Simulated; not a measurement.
## SrC2: the effect of functional

Crystal: SrC2.

```
Sr C
1.0
    -2.09750    2.09750    3.44935
     2.09750   -2.09750    3.44935
     2.09750    2.09750   -3.44935
Sr C
1 2
Direct
  0.00000 0.00000 0.00000
  0.58800 0.58800 0.00000
  0.41200 0.41200 0.00000
```

The cell isn't the ideal one: volume scaled by 1.06.

Alike in all runs:

- Program: an electronic-structure code
- Task: single point
- Potentials or basis: built-in PAW
- k mesh: 9 × 9 × 9
- Occupations: fermi-dirac, width 0.05 eV
- Spin: no spin polarisation

```tsv
functional	cutoff	gap on the mesh (eV)	pressure (GPa)	largest force (eV/Å)
LDA	420 eV (not typed: the program's choice for these potentials)	1.89	-2.1	3.76
PBEsol	420 eV (not typed: the program's choice for these potentials)	1.93	0.2	4.34
r2SCAN	500 eV (not typed: the program's choice for these potentials)	?	?	?
```

**Question.** What does the run with functional r2SCAN give?

**Answer.** gap on the mesh 2.38 eV; pressure 0.8 GPa; largest force 3.69 eV/Å.

Caveats: odd divisions of the mesh miss points on the zone boundary, where band edges often lie, so the gap on the mesh can be too wide; the PAW data sets come from PBE, with cores solved anew for the run's functional, which leaves a small shift of forces and pressure; forces of over 1 eV/Å show positions far from the minimum, so gaps and moduli don't describe the material at rest.

A k mesh can miss the band edges.

Wall times with 3 atoms in the input: LDA single point, 1.8 s; PBEsol single point, 1.8 s; r2SCAN single point, 5.7 s. They ran on 2 threads of Arm Neoverse V1. Launch command: `dft run input.yaml --threads 2 --pin off --max-ram 5632MiB --backend cpu --events-out ev --progress --plain --runs-dir out`. The times give a sense of scale, and aren't a controlled comparison. The hosts were shared, and the program was a development build.
